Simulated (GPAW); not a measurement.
Crystal: InTe.

```xyz
2
Lattice="3.8824 0.0000 0.0000 0.0000 3.8824 0.0000 0.0000 0.0000 3.8824" Properties=species:S:1:pos:R:3 pbc="T T T"
Te    1.9412    1.9412    1.9412
In    0.0000    0.0000    0.0000
```

The cell comes from a database or a generator and needn't be the stable form of this composition.

- Program: GPAW 26.7.0
- Task: single point
- Functional: PBE
- Potentials or basis: GPAW PAW data sets (gpaw-data 1.2.1)
- Cutoff: 600 eV
- Basis: pw
- k mesh: 7 × 7 × 7
- Occupations: fermi-dirac, width 0.05 eV
- Spin: no spin polarisation

On this cell: pressure -0.2 GPa; largest force zero by symmetry; band gap on the k mesh none (metal or under the smearing width).

The same run follows on a disturbed copy (atoms moved at random, drawn with an rms of 0.05 Å):

```
CELL_PARAMETERS angstrom
3.88236 0.00000 0.00000
0.00000 3.88236 0.00000
0.00000 0.00000 3.88236
ATOMIC_POSITIONS crystal
Te 0.50259 0.50426 0.49806
In 0.00136 0.00991 0.00756
```

Problem. What changes?

Solution. The energy (extrapolated to zero smearing) moves by -0.1 meV/atom; pressure -0.2 GPa; largest force 0.003 eV/Å; band gap on the k mesh none (metal or under the smearing width).

Forces in eV/Å, atoms in the order of the input:
```
Te   0.000 -0.001 -0.003
In   0.000  0.002  0.003
```

Time and hardware: of two timed runs behind this (PBE single point; inputs of 2 atoms), the shorter took 9.5 s of wall time and the longer 58 s, on one thread of Intel Xeon Platinum 8488C (Sapphire Rapids). The hosts were shared, so the times are rough.
